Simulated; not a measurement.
A run of the program is set up as follows.

input.yaml

```yaml
crystal:
  lattice:
    - [-1.997516, 1.997516, 8.326114]
    - [1.997516, -1.997516, 8.326114]
    - [1.997516, 1.997516, -8.326114]
  atoms:
    - { symbol: "Y", position: [0.25, 0.75, 0.5] }
    - { symbol: "Y", position: [0.5, 0.5, 0.0] }
    - { symbol: Ge, position: [0.922014, 0.922014, 0.0] }
    - { symbol: Ge, position: [0.672014, 0.172014, 0.5] }
    - { symbol: Ge, position: [0.077986, 0.077986, 0.0] }
    - { symbol: Ge, position: [0.827986, 0.327986, 0.5] }
hamiltonian:
  xc: pbe
  pseudopotentials: { kind: paw }
kpoints:
  mp_grid: { grid: [9, 9, 9] }
scf:
  occupations: { method: fermi_dirac, width: 0.05 }
output:
  forces: true
  stress: true
  eigenvalues: true
```

Potentials or basis: built-in PAW.

The run is started by

```sh
$ dft run input.yaml --threads 2 --pin off --max-ram 5120MiB --backend cpu --events-out ev --progress --plain --runs-dir out
```

Q: Estimate the pressure.

A: -0.2 GPa.

Q: Estimate the largest force.

A: 0.028 eV/Å.

Q: Estimate the band gap on the k mesh.

A: None (metal or under the smearing width).

Forces in eV/Å, atoms in the order of the input:
```
Y    0.000  0.000  0.000
Y    0.000  0.000  0.000
Ge   0.000  0.000  0.028
Ge   0.000  0.000  0.028
Ge   0.000  0.000 -0.028
Ge   0.000  0.000 -0.028
```

Cost: the PBE single point behind this (6 atoms in its input) needed 10 s (wall time) on 2 threads of Arm Neoverse V2, with a peak memory of 0.61 GiB. The host was shared, so the time is rough. The program was a development build.
